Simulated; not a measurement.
# AlAs (F-43m): further runs

Aim: see how the results for AlAs move with the level of theory and the settings. Levels: PBE, PBE+D3(BJ), LDA. Tasks: single point, relaxation of cell and atoms.

All numbers are computed with an electronic-structure code; they aren't measurements. Logs are shortened: lines on timing, memory, paths and dates and some standing lists are left out, and cuts for length are marked.

## Step 1: The crystal as given

The structure is cubic, space group F-43m (No. 216). The conventional cell has a = 5.661 Å, b = 5.661 Å, c = 5.661 Å, α = 90.00°, β = 90.00°, γ = 90.00°. As (site symmetry -43m) is surrounded by 4 Al at 2.45 Å. Around Al (site symmetry -43m) lie 4 As at 2.45 Å.

## Step 2: Single point, PBE

The input, input.yaml:

```yaml
crystal:
  lattice:
    - [0.0, 2.8304, 2.8304]
    - [2.8304, 0.0, 2.8304]
    - [2.8304, 2.8304, 0.0]
  atoms:
    - { symbol: As, position: [0.75, 0.75, 0.75] }
    - { symbol: Al, position: [0.0, 0.0, 0.0] }
kpoints:
  mp_grid: { grid: [8, 8, 8] }
scf:
  occupations: { method: gaussian, width: 0.015 }
hamiltonian:
  xc: pbe
  pseudopotentials: { kind: all_electron, lapw: { basis_error: 0.001 } }
output:
  forces: true
  stress: true
  eigenvalues: true
```

Potentials or basis: all-electron LAPW, scalar-relativistic.

Launch:

```bash
$ dft run input.yaml --threads 1 --pin off --max-ram 3072MiB --backend cpu --events-out ev --progress --plain --runs-dir out
```

What it wrote:

```text
Warning: RAYON_NUM_THREADS=1 ignored (pool sized by the plan → 1); use --threads N
LAPW: plane waves up to 8.220 Å⁻¹, error target 1.0e-3 eV per atom; small_component_spin mean_spin; Al in spheres of 1.140 Å, 11 of its electrons in bands, Dirac shells []; As in spheres of 1.311 Å, 23 of its electrons in bands, Dirac shells [] (how accurate: hamiltonian.pseudopotentials.lapw.basis_error, Limitations)
Engine: dft, x86_64-unknown-linux-gnu
Pseudopotentials: kind: all_electron
Pseudopotential: As, LAPW, valence charge 23, lapw/all_electron/scalar/gaussian/As, Koelling and Harmon's equation, gaussian nucleus
Pseudopotential: Al, LAPW, valence charge 11, lapw/all_electron/scalar/gaussian/Al, Koelling and Harmon's equation, gaussian nucleus
Functional definition: PBE
  parameter kappa = 0.804
  parameter beta = 0.06672455060314922
  exchange = pbe_x(kappa = kappa, mu = beta*pi^2/3)
  correlation = pbe_c(beta = beta)
Crystal: 2 atoms, lattice volume = 45.350 Å³
Basis set: ecut = 257.41313520957766 eV, 411 PW (Γ), exchange–correlation at level 2
Bands: 21, of which v1, the nominal top of the filled ones, is band 17 counted from 1 (16 counted from 0)
Symmetry: 24 space group operations
Space group: F-43m (ITA 216), of the structure as read, at distance tolerance 3.6e-5 Å
k-points: 29 of 512 (time reversal used)
Non-local potential: As, projectors of the file, none
Non-local potential: Al, projectors of the file, none
Initial density: superposition of atomic densities (chi_scale 0.1, normalization cell, long waves kept (reshape's long-wave potential 0.00 eV rms))
Initial wavefunctions: plane waves of lowest kinetic energy (no species holds an atomic orbital)
Functional: x = pbe(κ = 0.804, μ = 0.2195149727645171), c = pbe(β = 0.06672455060314922)
iter 1 solved again at ethr=2.57e-3 eV; its pass at ethr=1.00e-1 eV (dr2=8.74e-1 eV) is discarded
SCF iter   1: F=—  HF=-68132.625125 eV  |F-HF|=—  |Δ(HF+E_count)|=         —  Δρ=3.60e-2  dr2=8.75e-1  ethr=2.57e-3  ⟨swp⟩=2.0  Hψ=4006  notcnv=0
preconditioner: auto → none  [insulator: Δε(μ)=1.929 eV  Ē_g=10.165 eV  σ=0.015 eV  W_gap=1.00  n_scr=14 (ndim 8)  ℏωp=15.6 eV  f_vac=0.009  D(μ)=0.00/eV (n_scr^D=0)  ε∞_Penn≈3.4]
iter 2 solved again at ethr=2.19e-4 eV; its pass at ethr=2.57e-3 eV (dr2=7.45e-2 eV) is discarded
SCF iter   2: F=—  HF=-68132.421001 eV  |F-HF|=—  |Δ(HF+E_count)|=   2.04e-1  Δρ=1.32e-2  dr2=7.46e-2  ethr=2.19e-4  ⟨swp⟩=2.0  Hψ=3180  notcnv=0
SCF iter   3: F=—  HF=-68132.414699 eV  |F-HF|=—  |Δ(HF+E_count)|=   6.30e-3  Δρ=4.40e-3  dr2=9.90e-3  ethr=2.19e-4  ⟨swp⟩=2.0  Hψ=1823  notcnv=0
SCF iter   4: F=—  HF=-68132.413858 eV  |F-HF|=—  |Δ(HF+E_count)|=         —  Δρ=6.95e-4  dr2=1.26e-4  ethr=2.91e-5  ⟨swp⟩=2.0  Hψ=1823  notcnv=0
the basis was enlarged: its passes take 276.0 KiB over the memory plan, 1 of 1 planned eigensolver slots
SCF iter   5: F=—  HF=-68132.413751 eV  |F-HF|=—  |Δ(HF+E_count)|=   1.07e-4  Δρ=1.88e-4  dr2=1.19e-5  ethr=3.69e-7  ⟨swp⟩=3.0  Hψ=1775  notcnv=0
SCF iter   6: F=—  HF=-68132.413769 eV  |F-HF|=—  |Δ(HF+E_count)|=   1.74e-5  Δρ=2.90e-5  dr2=2.21e-7  ethr=3.49e-8  ⟨swp⟩=3.0  Hψ=1815  notcnv=0
SCF iter   7: F=-68132.413769 eV  HF=-68132.413769 eV  |F-HF|=2.49e-8  |Δ(HF+E_count)|=   6.22e-7  Δρ=5.40e-6  dr2=1.08e-8  ethr=6.51e-10  ⟨swp⟩=3.0  Hψ=1823  notcnv=0
SCF 1 converged in 7 iterations: F = -68132.413769 eV  dr2 = 1.08e-8
SCF converged after 7 iterations
Free energy (F): -68132.413769 eV
Harris-Foulkes:  -68132.413769 eV  (|F-HF|=2.49e-8)
Internal energy: -68132.413769 eV  (E = F + TS)
E sigma→0 (E₀):  -68132.413769 eV
Fermi energy:    8.080471 eV
--- Per-component energies (eV) ---
  E_band       = -1854.477085
  E_kinetic    = 69520.656551
  E_xc         = -2789.727948
  E_electrostatic = -134863.342372  (all electrons and nuclei)
  E_smearing   = -0.000000  (= −TS)
  E_closure    = 0.000000  (closes the sum)
  E_atoms      = -68123.041837  (free atoms, spherical and without spin; not in F)
  Σ components = -68132.413769   (vs F -68132.413769, Δ=0.00e0)
  Basis errors (estimates in eV, not in F): energy 4.4e-4 per atom: plane waves 4.0e-4 (2.4e-4 summed), levels above the bands 0.0e0, relativity 2.0e-8, radial functions 4.2e-5, core shells 4.9e-11; eigenvalues (radial functions only) 1.2e-6; not estimated: angular momenta, meshes, grids; target (lapw.basis_error) 1.0e-3; muffin-tin radii Al 1.140 Å, As 1.311 Å
--- Forces (eV/Å), atoms counted from 1 ---
  atom   1  As     0.00000000     0.00000000    -0.00000000
  atom   2  Al    -0.00000000     0.00000000     0.00000000
  max |Σ_I F_I| component: 1.50e-17 eV/Å
--- Stress (GPa, compression-positive) ---
        2.568425      -0.000000      -0.000000
       -0.000000       2.568425       0.000000
       -0.000000       0.000000       2.568425
  P = ⅓ Tr σ = 2.5684 GPa (25.684 kbar)
--- Band table (eV; the first three rows and the last of 29) ---
  k-point 0: bands = ["-176.5957", "-119.9677", "-119.9677", "-119.9677", "-95.5109", "-56.9740", "-56.9740", "-56.9740", "-27.0221", "-27.0221", "-27.0221", "-27.0116", "-27.0116", "-4.5085", "7.3589", "7.3589", "7.3589", "9.4120", "11.6579", "11.6579", "11.6579"]
  k-point 1: bands = ["-176.5957", "-119.9677", "-119.9677", "-119.9677", "-95.5109", "-56.9741", "-56.9741", "-56.9741", "-27.0220", "-27.0219", "-27.0219", "-27.0116", "-27.0116", "-4.3557", "5.9343", "7.1983", "7.1983", "10.1573", "11.9399", "11.9399", "12.0629"]
  k-point 2: bands = ["-176.5957", "-119.9677", "-119.9677", "-119.9677", "-95.5109", "-56.9742", "-56.9741", "-56.9741", "-27.0220", "-27.0216", "-27.0216", "-27.0115", "-27.0115", "-3.9320", "3.9778", "6.8812", "6.8812", "9.9796", "12.2818", "12.2818", "13.8148"]
  k-point 28: bands = ["-176.5957", "-119.9677", "-119.9677", "-119.9677", "-95.5109", "-56.9742", "-56.9742", "-56.9741", "-27.0218", "-27.0213", "-27.0202", "-27.0118", "-27.0111", "-2.5117", "2.2784", "4.1878", "4.5419", "11.6915", "13.0086", "13.0735", "13.4282"]
```

Wall time 5.2 s (1 thread of Intel Xeon Platinum 8559C (Emerald Rapids), shared host); peak memory 0.31 GiB.

Results:

```yaml
Free_energy: -68132.4138 eV
Pressure: 2.6 GPa
Band_gap_on_the_k_mesh: 1.44 eV, indirect (least direct gap 2.05 eV)
```

A k mesh can miss the band edges.

## Step 3: Single point, PBE

Changes to input.yaml since step 2:

```diff
@@ -11,3 +11,3 @@
 scf:
-  occupations: { method: gaussian, width: 0.015 }
+  occupations: { method: gaussian, width: 0.016 }
 hamiltonian:
```

Potentials or basis: all-electron LAPW, scalar-relativistic.

Launch:

```bash
$ dft run input.yaml --threads 1 --pin off --max-ram 3072MiB --backend cpu --events-out ev --progress --plain --runs-dir out
```

What it wrote:

```text
Warning: RAYON_NUM_THREADS=1 ignored (pool sized by the plan → 1); use --threads N
LAPW: plane waves up to 8.220 Å⁻¹, error target 1.0e-3 eV per atom; small_component_spin mean_spin; Al in spheres of 1.140 Å, 11 of its electrons in bands, Dirac shells []; As in spheres of 1.311 Å, 23 of its electrons in bands, Dirac shells [] (how accurate: hamiltonian.pseudopotentials.lapw.basis_error, Limitations)
[... 9 set-up lines as earlier in the session ...]
Crystal: 2 atoms, lattice volume = 45.350 Å³
Basis set: ecut = 257.41313520957766 eV, 411 PW (Γ), exchange–correlation at level 2
Bands: 21, of which v1, the nominal top of the filled ones, is band 17 counted from 1 (16 counted from 0)
[... 2 set-up lines as earlier in the session ...]
k-points: 29 of 512 (time reversal used)
[... 1 set-up line as earlier in the session ...]
[... 15 lines left out ...]
SCF 1 converged in 7 iterations: F = -68132.413769 eV  dr2 = 1.08e-8
SCF converged after 7 iterations
Free energy (F): -68132.413769 eV
Harris-Foulkes:  -68132.413769 eV  (|F-HF|=2.50e-8)
Internal energy: -68132.413769 eV  (E = F + TS)
E sigma→0 (E₀):  -68132.413769 eV
Fermi energy:    8.080471 eV
--- Per-component energies (eV) ---
  E_band       = -1854.477085
  E_kinetic    = 69520.656551
  E_xc         = -2789.727948
  E_electrostatic = -134863.342372  (all electrons and nuclei)
  E_smearing   = -0.000000  (= −TS)
  E_closure    = 0.000000  (closes the sum)
  E_atoms      = -68123.041837  (free atoms, spherical and without spin; not in F)
  Σ components = -68132.413769   (vs F -68132.413769, Δ=0.00e0)
  Basis errors (estimates in eV, not in F): energy 4.4e-4 per atom: plane waves 4.0e-4 (2.4e-4 summed), levels above the bands 0.0e0, relativity 2.0e-8, radial functions 4.2e-5, core shells 4.9e-11; eigenvalues (radial functions only) 1.2e-6; not estimated: angular momenta, meshes, grids; target (lapw.basis_error) 1.0e-3; muffin-tin radii Al 1.140 Å, As 1.311 Å
--- Forces (eV/Å), atoms counted from 1 ---
  atom   1  As     0.00000000     0.00000000     0.00000000
  atom   2  Al    -0.00000000    -0.00000000     0.00000000
  max |Σ_I F_I| component: 3.12e-17 eV/Å
--- Stress (GPa, compression-positive) ---
        2.568425       0.000000      -0.000000
        0.000000       2.568425       0.000000
       -0.000000       0.000000       2.568425
  P = ⅓ Tr σ = 2.5684 GPa (25.684 kbar)
--- Band table (eV; the first three rows and the last of 29) ---
  k-point 0: bands = ["-176.5957", "-119.9677", "-119.9677", "-119.9677", "-95.5109", "-56.9740", "-56.9740", "-56.9740", "-27.0221", "-27.0221", "-27.0221", "-27.0116", "-27.0116", "-4.5085", "7.3589", "7.3589", "7.3589", "9.4120", "11.6579", "11.6579", "11.6579"]
  k-point 1: bands = ["-176.5957", "-119.9677", "-119.9677", "-119.9677", "-95.5109", "-56.9741", "-56.9741", "-56.9741", "-27.0220", "-27.0219", "-27.0219", "-27.0116", "-27.0116", "-4.3557", "5.9343", "7.1983", "7.1983", "10.1573", "11.9399", "11.9399", "12.0629"]
  k-point 2: bands = ["-176.5957", "-119.9677", "-119.9677", "-119.9677", "-95.5109", "-56.9742", "-56.9741", "-56.9741", "-27.0220", "-27.0216", "-27.0216", "-27.0115", "-27.0115", "-3.9320", "3.9778", "6.8812", "6.8812", "9.9796", "12.2818", "12.2818", "13.8148"]
  k-point 28: bands = ["-176.5957", "-119.9677", "-119.9677", "-119.9677", "-95.5109", "-56.9742", "-56.9742", "-56.9741", "-27.0218", "-27.0213", "-27.0202", "-27.0118", "-27.0111", "-2.5117", "2.2784", "4.1878", "4.5419", "11.6915", "13.0086", "13.0735", "13.4282"]
```

It took 5.1 s on 1 thread of Intel Xeon Platinum 8559C (Emerald Rapids), shared host; peak memory 0.31 GiB.

What came out:

```yaml
Free_energy: -68132.4138 eV
Pressure: 2.6 GPa
Band_gap_on_the_k_mesh: 1.44 eV, indirect (least direct gap 2.05 eV)
```

A k mesh can miss the band edges.

## Step 4: Relaxation of cell and atoms, PBE+D3(BJ)

Changes to input.yaml since step 3:

```diff
@@ -11,5 +11,6 @@
 scf:
-  occupations: { method: gaussian, width: 0.016 }
+  occupations: { method: fermi_dirac, width: 0.05 }
 hamiltonian:
   xc: pbe
+  dispersion: d3bj
   pseudopotentials: { kind: all_electron, lapw: { basis_error: 0.001 } }
@@ -18,2 +19,5 @@
   stress: true
-  eigenvalues: true
+relax:
+  f_tol: 0.01
+  max_steps: 60
+  cell: {}
```

Potentials or basis: all-electron LAPW, scalar-relativistic.

Launch:

```bash
$ dft run input.yaml --threads 1 --pin off --max-ram 3072MiB --backend cpu --events-out ev --progress --plain --runs-dir out
```

What it wrote:

```text
Warning: RAYON_NUM_THREADS=1 ignored (pool sized by the plan → 1); use --threads N
The last accepted step is kept in <dir> (removed where the run ends without a failure and the disk answers)
LAPW: plane waves up to 8.564 Å⁻¹, error target 1.0e-3 eV per atom; small_component_spin mean_spin; Al in spheres of 1.106 Å, 11 of its electrons in bands, Dirac shells []; As in spheres of 1.272 Å, 23 of its electrons in bands, Dirac shells [] (how accurate: hamiltonian.pseudopotentials.lapw.basis_error, Limitations)
[... 9 set-up lines as earlier in the session ...]
Crystal: 2 atoms, lattice volume = 45.350 Å³
Basis set: ecut = 279.3999817360451 eV, 531 PW (Γ), exchange–correlation at level 2
Bands: 21, of which v1, the nominal top of the filled ones, is band 17 counted from 1 (16 counted from 0)
[... 2 set-up lines as earlier in the session ...]
k-points: 29 of 512 (time reversal used)
[... 4 set-up lines as earlier in the session ...]
[... 30 lines left out ...]
SCF converged after 2 iterations
Free energy (F): -68133.048242 eV
Harris-Foulkes:  -68133.048242 eV  (|F-HF|=1.05e-9)
Internal energy: -68133.048242 eV  (E = F + TS)
E sigma→0 (E₀):  -68133.048242 eV
Entropy (-TS):   -0.000000 eV (-0.000 meV/atom)
Fermi energy:    8.070806 eV
--- Per-component energies (eV) ---
  E_band       = -1855.107267
  E_kinetic    = 69520.558682
  E_xc         = -2789.703840
  E_electrostatic = -134863.269669  (all electrons and nuclei)
  E_disp       = -0.633415  (pairwise vdW)
  E_smearing   = -0.000000  (= −TS)
  E_closure    = 0.000000  (closes the sum)
  E_atoms      = -68123.041837  (free atoms, spherical and without spin; not in F)
  Σ components = -68133.048242   (vs F -68133.048242, Δ=0.00e0)
  Basis errors (estimates in eV, not in F): energy 4.3e-4 per atom: plane waves 4.0e-4 (2.4e-4 summed), levels above the bands 7.6e-34, relativity 1.6e-8, radial functions 3.7e-5, core shells 3.3e-11; eigenvalues (radial functions only) 4.4e-7; not estimated: angular momenta, meshes, grids; target (lapw.basis_error) 1.0e-3; muffin-tin radii Al 1.106 Å, As 1.273 Å
--- Forces (eV/Å), atoms counted from 1 ---
  atom   1  As    -0.00000000    -0.00000000    -0.00000000
  atom   2  Al     0.00000000     0.00000000     0.00000000
  max |Σ_I F_I| component: 1.39e-17 eV/Å
--- Stress (GPa, compression-positive) ---
        0.017554       0.000000       0.000000
        0.000000       0.017554       0.000000
        0.000000       0.000000       0.017554
  P = ⅓ Tr σ = 0.0176 GPa (0.176 kbar)
--- Relaxed structure (2 steps of the walk, 2 accepted, 1 SCFs on fresh bases) ---
  F+E_penalty+E_count = -68133.04824210 eV   max|allowed force component| = 2.197e-17 eV/Å   (the final SCF, on the basis selected at the relaxed cell)
  cell:  # Å, volume = 45.4217 Å³
    - [2.038148813158236e-34, 2.831898539360712, 2.831898539360712]
    - [2.831898539360712, 2.089102533487192e-33, 2.831898539360712]
    - [2.831898539360712, 2.831898539360712, 1.98719509282928e-33]
  atoms:
    - { symbol: As, position: [0.7499999999999999, 0.7499999999999999, 0.7499999999999999] }
    - { symbol: Al, position: [2.0625972102613795e-34, -1.7507268416995214e-34, -2.3319398012920746e-34] }
```

It took 9 s on 1 thread of Intel Xeon Platinum 8559C (Emerald Rapids), shared host; peak memory 0.34 GiB.

Results:

- Free energy: -68133.0482 eV
- Relaxed volume: 22.71 Å³/atom
- Relaxed cell: a = 4.005 Å, b = 4.005 Å, c = 4.005 Å, α = 60.00°, β = 60.00°, γ = 60.00°
- Space group after relaxing (to 0.05 Å): F-43m (No. 216)
- Energy gained by relaxing: 0.0 meV/atom
- Ionic steps: 3
- Pressure after relaxing: 0.0 GPa
- Band gap on the k mesh: 1.45 eV

Final structure:
```xyz
2
Lattice="0.0000 2.8319 2.8319 2.8319 0.0000 2.8319 2.8319 2.8319 0.0000" Properties=species:S:1:pos:R:3 pbc="T T T"
As    4.2478    4.2478    4.2478
Al    0.0000    0.0000    0.0000
```

(Part 1 of 2 ends here.)
